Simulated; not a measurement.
Before relaxation, (011) slab as cut from the bulk (MgCl$_{2}$, P-3m1 (No. 164), (0 1 1) face):

```xyz
12
Lattice="3.6237 0.0000 0.0000 -1.8119 6.6462 0.0000 0.0000 0.0000 23.8431" Properties=species:S:1:pos:R:3 pbc="T T T"
Cl    0.0000    0.2257    7.5000
Mg    0.0000    5.1644    7.7720
Cl    1.8119    3.4568    8.0441
Cl    0.0000    5.3901   10.2663
Mg    1.8119    3.6825   10.5384
Cl    0.0000    1.9750   10.8104
Cl    1.8119    3.9083   13.0327
Mg    0.0000    2.2007   13.3047
Cl    1.8119    0.4932   13.5767
Cl    0.0000    2.4265   15.7990
Mg    1.8119    0.7189   16.0710
Cl    1.8119    5.6575   16.3431
```

Method: DFT PBE+D3(BJ), scalar-relativistic, plane waves, PAW. Settings: cutoff 420 eV, Γ-centred mesh 8×4×1 on the computed 12-atom cell, Gaussian smearing of 0.05 eV; no spin polarisation. The cell repeats along c with a dipole correction in the vacuum.

All atoms are free. The cell is fixed. Force threshold 0.02 eV/Å.

Question: Where does it end?

Answer: The energy falls by 0.446 eV in 6 steps, to:

```yaml
crystal:
  lattice:
    - [3.62370, 0.00000, 0.00000]
    - [-1.81185, 6.64617, 0.00000]
    - [0.00000, 0.00000, 23.84308]
  atoms:
    - { symbol: Cl, position: [0.00748, 0.01496, 0.30098] }
    - { symbol: Mg, position: [0.40274, 0.80548, 0.33145] }
    - { symbol: Cl, position: [0.76696, 0.53391, 0.33745] }
    - { symbol: Cl, position: [0.40911, 0.81822, 0.43425] }
    - { symbol: Mg, position: [0.77820, 0.55640, 0.44214] }
    - { symbol: Cl, position: [0.15039, 0.30078, 0.45250] }
    - { symbol: Cl, position: [0.79221, 0.58443, 0.54750] }
    - { symbol: Mg, position: [0.16440, 0.32881, 0.55786] }
    - { symbol: Cl, position: [0.53349, 0.06699, 0.56575] }
    - { symbol: Cl, position: [0.17565, 0.35130, 0.66255] }
    - { symbol: Mg, position: [0.53986, 0.07973, 0.66855] }
    - { symbol: Cl, position: [0.93513, 0.87025, 0.69902] }
```

The reference crystal is a form of MgCl2, which isn't its usual structure.

Wall-clock times: PBE+D3(BJ) cell relaxation (3 atoms), 12 s on one thread of Arm Neoverse V1; PBE+D3(BJ) relaxation (12 atoms), 4.4 min on one thread (processor not recorded). Each time covers all that its run computed. Some hosts were shared with other jobs. The program was a development build.
